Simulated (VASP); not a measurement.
Set up this calculation in VASP 6.6.1, as the native input.

| Item | Value |
| --- | --- |
| Task | relaxation of cell and atoms |
| Functional | PBE |
| Dispersion | D3(BJ) |
| Potentials or basis | VASP PAW PBE potentials, release 64 (Be, B) |
| Cutoff | 600 eV |
| k mesh | 16 × 16 × 16 |
| Occupations | gaussian, width 0.1 eV |
| Spin | no spin polarisation |
| Dipole correction | no |
| Further INCAR settings | ALGO = Fast; EDIFF = 1e-06; IBRION = 2; EDIFFG = -0.005; NSW = 70; ISIF = 3 |

The structure of Be2B lies in POSCAR:

```
Be2B
1.0
    0.0000000000      2.2845119770      2.2845119770
    2.2845119770      0.0000000000      2.2845119770
    2.2845119770      2.2845119770      0.0000000000
Be B
2 1
Direct
    0.2500000000      0.2500000000      0.2500000000
    0.7500000000      0.7500000000      0.7500000000
    0.0000000000      0.0000000000      0.0000000000
```

The input as run:

INCAR

```
PREC = Accurate
ENCUT = 600
EDIFF = 1E-6
ISMEAR = 0
SIGMA = 0.1
LREAL = F
LASPH = T
NELM = 100
ALGO = Fast
ISIF = 3
LWAVE = F
LCHARG = F
GGA = PE
IVDW = 12
IBRION = 2
NSW = 70
EDIFFG = -0.005
```

KPOINTS

```
regular mesh
0
Gamma
  16 16 16
```

Potentials or basis: VASP PAW PBE potentials, release 64 (Be, B).

Launch:

```sh
$ cat potpaw_PBE.64/Be/POTCAR potpaw_PBE.64/B/POTCAR > POTCAR
$ mpirun -np 1 vasp_std > vasp.out
```

Results of the run:

The relaxed volume is 7.63 Å³/atom, the relaxed cell is a = 3.188 Å, b = 3.188 Å, c = 3.188 Å, α = 60.00°, β = 60.00°, γ = 60.00° and the space group after relaxing (to 0.05 Å) is Fm-3m (No. 225). The energy gained by relaxing is 5.9 meV/atom. The ionic steps are 3 and the pressure after relaxing is 0.0 GPa. The band gap on the k mesh is none (metal or under the smearing width) and the dispersion energy per atom is -0.303 eV.

Caveat: pairwise dispersion overbinds metals, which lowers pressure and volume.

Run time: 29 s on 1 thread of Intel(R) Xeon(R) 6975P-C (Granite Rapids) (shared host), peak memory 0.19 GiB.
